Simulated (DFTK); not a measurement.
# CrB2 (P6/mmm) in DFTK: further runs

One crystal, CrB2, is run at these levels: PBE; tasks: single point.

Program: DFTK 0.8.2. These are calculated values, not measurements. Logs are shortened: lines on timing, memory, paths and dates and some standing lists are left out, and cuts for length are marked.

## (1) The crystal as given

The structure is hexagonal, space group P6/mmm (No. 191). The conventional cell has a = 2.970 Å, b = 2.970 Å, c = 3.070 Å, α = 90.00°, β = 90.00°, γ = 120.00°. Cr (site symmetry 6/mmm) is surrounded by 12 B at 2.30 Å. B (site symmetry -6m2) has 3 B at 1.71 Å as nearest neighbours.

## (2) Single point, PBE, collinear spin, ferromagnetic start

Input file run.jl:

```julia
using DFTK
using PseudoPotentialData
using Unitful, UnitfulAtomic
using LinearAlgebra, Printf
include("save.jl")
disable_threading()

# lattice vectors are the columns
lattice = austrip(1u"Å") * [          2.97         -1.485            0.0;
                      0.0   2.5720954492            0.0;
                      0.0            0.0           3.07]
symbols   = [:Cr, :B, :B]
positions = [[0.0, 0.0, 0.0],
             [0.6666666667, 0.3333333333, 0.5],
             [0.3333333333, 0.6666666667, 0.5]]
pseudopotentials = PseudoFamily("dojo.nc.sr.pbe.v0_4_1.standard.upf")
elements = Dict(s => ElementPsp(s, pseudopotentials) for s in unique(symbols))
atoms    = [elements[s] for s in symbols]
magnetic_moments = [3.0, 0.0, 0.0]

build_model(lattice, positions; symmetries=true) =
    model_DFT(lattice, atoms, positions;
              functionals=PBE(),
              magnetic_moments,
              spin_polarization=:collinear,
              temperature=austrip(0.05u"eV"),
              smearing=Smearing.FermiDirac(),
              symmetries)
Ecut  = 47.0  # hartree
kgrid = [10, 10, 9]
tol   = 1e-6
to_GPa = ustrip(uconvert(u"GPa", 1u"hartree/bohr^3"))

model = build_model(lattice, positions)
basis = PlaneWaveBasis(model; Ecut, kgrid)
display(basis)
scfres = self_consistent_field(basis;
                               tol,
                               ρ=guess_density(basis, magnetic_moments),
                               nbandsalg=AdaptiveBands(model; n_bands_converge=16))
display(scfres.energies)
@printf "Fermi level: %.6f eV\n" ustrip(auconvert(u"eV", something(scfres.εF, NaN)))
forces = compute_forces_cart(scfres)
println("Forces (eV/Å)")
for (s, f) in zip(symbols, forces)
    @printf "%-3s %12.6f %12.6f %12.6f\n" s ustrip.(auconvert.(u"eV/Å", f))...
end
stress = compute_stresses_cart(scfres)
println("Stress (GPa)")
display(round.(stress * to_GPa; digits=4))
@printf "Total moment: %.4f μB\n" sum(spin_density(scfres.ρ)) * scfres.basis.dvol
println("Levels at the first k-point (eV): ", round.(ustrip.(auconvert.(u"eV", scfres.eigenvalues[1][1:scfres.n_bands_converge])); digits=4))
save_scf!(scfres; forces, stress)
```

Potentials or basis: dojo.nc.sr.pbe.v0_4_1.standard.upf (PBE).

On the command line:

```sh
$ julia --threads=1 run.jl  # save.jl only writes the numbers to a file and isn't shown; printed stress counts tension as positive; times include loading and compiling
```

Standard output:

```text
PlaneWaveBasis discretization:

    Ecut                 : 47.0 Ha
    fft_size             : (40, 40, 40), 64000 total points
    kgrid                : MonkhorstPack([10, 10, 9])
    num.   red. kpoints  : 900
    num. irred. kpoints  : 70

    Discretized Model(gga_x_pbe+gga_c_pbe, 3D):
        lattice (in Bohr)    : [5.61249   , -2.80624  , 0         ]
                               [0         , 4.86056   , 0         ]
                               [0         , 0         , 5.80146   ]
        unit cell volume     : 158.26 Bohr³

        atoms                : B₂Cr
        pseudopot. family    : PseudoFamily("dojo.nc.sr.pbe.v0_4_1.standard.upf")

        num. electrons       : 20
        spin polarization    : collinear
        temperature          : 0.0018375 Ha
        smearing             : DFTK.Smearing.FermiDirac()

        terms                : Kinetic()
                               AtomicLocal()
                               AtomicNonlocal()
                               Ewald(nothing)
                               PspCorrection()
                               Hartree()
                               Xc(gga_x_pbe, gga_c_pbe)
                               Entropy()
n     Energy            log10(ΔE)   log10(Δρ)   Magnet   |Magn|   Diag   Δtime
---   ---------------   ---------   ---------   ------   ------   ----   ------
  1   -93.92133040931                   -0.22    1.039    1.132    4.8    15.5s
  2   -94.83390989356       -0.04       -0.70    1.535    1.658    3.1    10.8s
  3   -94.92161859769       -1.06       -1.30    1.527    1.712    3.7    12.5s
  4   -94.92155610502   +   -4.20       -1.55    1.530    1.681    2.0    8.60s
  5   -94.92266617181       -2.95       -1.94    1.533    1.682    1.9    7.95s
  6   -94.92276908874       -3.99       -2.41    1.541    1.689    1.6    8.22s
  7   -94.92277309167       -5.40       -2.72    1.549    1.698    1.8    8.43s
  8   -94.92277664197       -5.45       -2.99    1.554    1.704    1.7    8.34s
  9   -94.92277815305       -5.82       -3.25    1.562    1.713    1.4    7.81s
 10   -94.92277857851       -6.37       -3.61    1.568    1.721    2.2    8.81s
 11   -94.92277864618       -7.17       -4.22    1.571    1.725    2.2    9.11s
 12   -94.92277864856       -8.62       -4.76    1.571    1.725    2.5    10.0s
 13   -94.92277864887       -9.51       -5.34    1.571    1.725    2.6    9.61s
 14   -94.92277864883   +  -10.45       -5.66    1.571    1.725    2.3    9.28s
 15   -94.92277864884      -10.98       -6.26    1.571    1.725    1.9    8.45s
Energy breakdown (in Ha):
    Kinetic             42.9742499
    AtomicLocal         -72.9426641
    AtomicNonlocal      -6.4735505
    Ewald               -68.1829920
    PspCorrection       3.0294479
    Hartree             22.4261769
    Xc                  -15.7527727
    Entropy             -0.0006740

    total               -94.922778648842
Fermi level: 12.414522 eV
Forces (eV/Å)
Cr      0.000000    -0.000000     0.000000
B      -0.000000     0.000000     0.000000
B       0.000000    -0.000000     0.000000
Stress (GPa)
3×3 StaticArraysCore.SMatrix{3, 3, Float64, 9} with indices SOneTo(3)×SOneTo(3):
 0.6293  0.0     0.0
 0.0     0.6293  0.0
 0.0     0.0     3.7875
Total moment: 1.5714 μB
Levels at the first k-point (eV): [-60.3558, -31.7932, -31.6485, -31.6485, -2.3045, 8.5281, 8.5281, 8.5982, 9.6587, 11.872, 11.872, 14.4453, 14.4453, 17.6961, 17.6961, 19.7218]
```

It took 4.1 min on 1 thread of Intel Xeon 6975P-C (Granite Rapids), shared host; peak memory 2.4 GiB.

What came out:

* Free energy: -2582.9804 eV
* Pressure: -1.7 GPa
* Band gap on the k mesh: none (metal or under the smearing width)
* Net moment: 1.57 μB per cell
* Absolute moment: 1.73 μB per cell
* Site moments: Cr +1.62; B -0.03 μB

Caveat: a cell with one magnetic atom can't hold antiferromagnetic order, which such compounds often take.

## (3) Single point, PBE, collinear spin, ferromagnetic start

Changes to run.jl since step 2:

```diff
@@ -15,3 +15,3 @@
              [0.3333333333, 0.6666666667, 0.5]]
-pseudopotentials = PseudoFamily("dojo.nc.sr.pbe.v0_4_1.standard.upf")
+pseudopotentials = PseudoFamily("dojo.nc.sr.pbe.v0_5.standard.upf")
 elements = Dict(s => ElementPsp(s, pseudopotentials) for s in unique(symbols))
```

Potentials or basis: dojo.nc.sr.pbe.v0_5.standard.upf (PBE).

On the command line:

```sh
$ julia --threads=1 run.jl  # save.jl only writes the numbers to a file and isn't shown; printed stress counts tension as positive; times include loading and compiling
```

Wall time 4.1 min (1 thread of Intel Xeon 6975P-C (Granite Rapids), shared host); peak memory 2.3 GiB.

It converged, with:

```yaml
Free_energy: -2582.9804 eV
Pressure: -1.7 GPa
Band_gap_on_the_k_mesh: none (metal or under the smearing width)
Net_moment: 1.57 μB per cell
Absolute_moment: 1.73 μB per cell
Site_moments: Cr +1.62; B -0.03 μB
```

Stress tensor (GPa, compression positive):
```
-0.63  0.00  0.00
 0.00 -0.63  0.00
 0.00  0.00 -3.79
```

Levels at points of the mesh, in eV from the Fermi level:
Spin up:
```csv
k point,band 8,band 9,band 10,band 11,band 12,band 13,band 14,band 15
"(0.00, 0.00, 0.00)",-3.82,-2.76,-0.54,-0.54,2.03,2.03,5.28,5.28
"(-0.50, 0.00, 0.00)",-4.03,-3.87,-0.91,-0.17,0.29,3.44,5.67,7.22
```
Spin down:
| k point | band 7 | band 8 | band 9 | band 10 | band 11 | band 12 |
| --- | --- | --- | --- | --- | --- | --- |
| (0.00, 0.00, 0.00) | -3.27 | -2.77 | -2.24 | 0.71 | 0.71 | 3.02 |
| (-0.50, 0.00, 0.00) | -4.04 | -3.55 | -2.59 | 0.29 | 1.57 | 2.30 |

Caveat: a cell with one magnetic atom can't hold antiferromagnetic order, which such compounds often take.

## (4) Single point, PBE, collinear spin, ferromagnetic start

Changes to run.jl since step 3:

```diff
@@ -15,3 +15,3 @@
              [0.3333333333, 0.6666666667, 0.5]]
-pseudopotentials = PseudoFamily("dojo.nc.sr.pbe.v0_5.standard.upf")
+pseudopotentials = PseudoFamily("dojo.nc.sr.pbe.v0_5.stringent.upf")
 elements = Dict(s => ElementPsp(s, pseudopotentials) for s in unique(symbols))
@@ -28,3 +28,3 @@
               symmetries)
-Ecut  = 47.0  # hartree
+Ecut  = 60.0  # hartree
 kgrid = [10, 10, 9]
```

Potentials or basis: dojo.nc.sr.pbe.v0_5.stringent.upf (PBE).

On the command line:

```sh
$ julia --threads=1 run.jl  # save.jl only writes the numbers to a file and isn't shown; printed stress counts tension as positive; times include loading and compiling
```

It took 6.2 min on 1 thread of Intel Xeon 6975P-C (Granite Rapids), shared host; peak memory 3 GiB.

It converged, with:

| Property | Result |
| --- | --- |
| Free energy | -2640.7250 eV |
| Pressure | -4.2 GPa |
| Band gap on the k mesh | none (metal or under the smearing width) |
| Net moment | 1.31 μB per cell |
| Absolute moment | 1.42 μB per cell |
| Site moments | Cr +1.34; B -0.01 μB |

Stress tensor (GPa, compression positive):
```
-3.26  0.00  0.00
 0.00 -3.26  0.00
 0.00  0.00 -5.94
```

Levels at points of the mesh, in eV from the Fermi level:
Spin up:
```tsv
k point	band 9	band 10	band 11	band 12	band 13	band 14
(0.00, 0.00, 0.00)	-2.79	-0.46	-0.46	2.06	2.06	5.26
(-0.50, 0.00, 0.00)	-3.81	-0.83	-0.07	0.39	3.40	5.68
```
Spin down:
| k point | band 7 | band 8 | band 9 | band 10 | band 11 | band 12 |
| --- | --- | --- | --- | --- | --- | --- |
| (0.00, 0.00, 0.00) | -3.38 | -2.78 | -2.41 | 0.49 | 0.49 | 2.81 |
| (-0.50, 0.00, 0.00) | -4.07 | -3.66 | -2.76 | 0.08 | 1.25 | 2.02 |

Caveat: a cell with one magnetic atom can't hold antiferromagnetic order, which such compounds often take.

## (5) The reference run

An earlier run on the cell as given: functional PBEsol; potentials or basis dojo.nc.sr.pbesol.v0_4_1.standard.upf (PBEsol); cutoff 1279 eV; k mesh 10 × 10 × 9; occupations fermi-dirac, width 0.05 eV; collinear spin, ferromagnetic start; starting moments [3.0, 0.0, 0.0] μB.

* Pressure: -9.6 GPa
* Band gap on the k mesh: none (metal or under the smearing width)
* Net moment: 1.33 μB per cell
* Absolute moment: 1.44 μB per cell
* Site moments: Cr +1.36; B -0.02 μB

## (6) The runs side by side

| level | potentials or basis | cutoff (eV) | gap on the mesh (eV) | pressure (GPa) | moment (μB) |
| --- | --- | --- | --- | --- | --- |
| PBE | dojo.nc.sr.pbe.v0_4_1.standard.upf (PBE) | 1279 | none | -1.7 | 1.57 |
| PBE | dojo.nc.sr.pbe.v0_5.standard.upf (PBE) | 1279 | none | -1.7 | 1.57 |
| PBE | dojo.nc.sr.pbe.v0_5.stringent.upf (PBE) | 1633 | none | -4.2 | 1.31 |
| PBEsol | dojo.nc.sr.pbesol.v0_4_1.standard.upf (PBEsol) | 1279 | none | -9.6 | 1.33 |

Alike in all rows: task single point; spin collinear, ferromagnetic start; cell as given; k mesh 10 × 10 × 9; smearing fermi-dirac 0.05 eV.

Caveats: a cell with one magnetic atom can't hold antiferromagnetic order, which such compounds often take.

Absolute energies hang on the potentials; compare differences alone.
